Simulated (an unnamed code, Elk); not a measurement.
How settings move the results for YbPd

```
CELL_PARAMETERS angstrom
3.44700 0.00000 0.00000
0.00000 3.44700 0.00000
0.00000 0.00000 3.44700
ATOMIC_POSITIONS crystal
Yb 0.50000 0.50000 0.50000
Pd 0.00000 0.00000 0.00000
```

Atoms are numbered in the order listed.

The cell is COD entry 1523885, as deposited and not checked against the literature; nothing was relaxed.

Spin polarisation is left out, and whether a magnetic state lies lower isn't shown here. Semilocal functionals without U also describe localised f shells poorly.

Spin–orbit coupling is left out, though it moves levels of the heavy atoms by tenths of an eV or more.

Sphere radii of the base run: Yb 2.70, Pd 2.51 bohr.

Theory: DFT, PBE, all-electron APW+lo, Dirac cores, scalar-relativistic bands in Elk 11.2.3 with local patches.

Numerical set-up: a Γ-centred 8×8×8 k mesh, Fermi–Dirac smearing of 0.0544 eV, R·Kmax = 8 on the mean sphere radius, lmax = 10, no spin polarisation; the unnamed code's LAPW agrees with Elk's plain run of this crystal in finding no gap (where the two part, Elk's levels and gaps are left out). One setting is then changed at a time.

| relativity and nucleus | free energy less the base's (meV/atom) | Yb1 1s below the Fermi level (eV) | charge in the sphere of Yb1 (e) | loops | basis size at Γ |
| --- | --- | --- | --- | --- | --- |
| as above (base) | 0.0 | 61166.82 | 68.268 | 22 | 199 |
| speed of light scaled by 2 | 8282920 | ? | 68.398 | 23 | 199 |
| speed of light scaled by 5 | ? | 56903.37 | 68.412 | 19 | 199 |
| speed of light scaled by 1.5 | 6287239 | 58553.90 | 68.375 | 20 | 199 |
| speed of light scaled by 1000 | 10717941 | 56749.75 | 68.414 | 37 | 199 |

Task: Give the missing entry: row "speed of light scaled by 2", column "Yb1 1s below the Fermi level (eV)".

Result: 57737.35.

Task: Fill in "free energy less the base's (meV/atom)" for the row "speed of light scaled by 5".

Result: 10337603.

Wall times with 2 atoms in the input: unnamed code, 69 s, on one thread (processor not recorded). Time covers all that its run computed. The unnamed code was a development build.
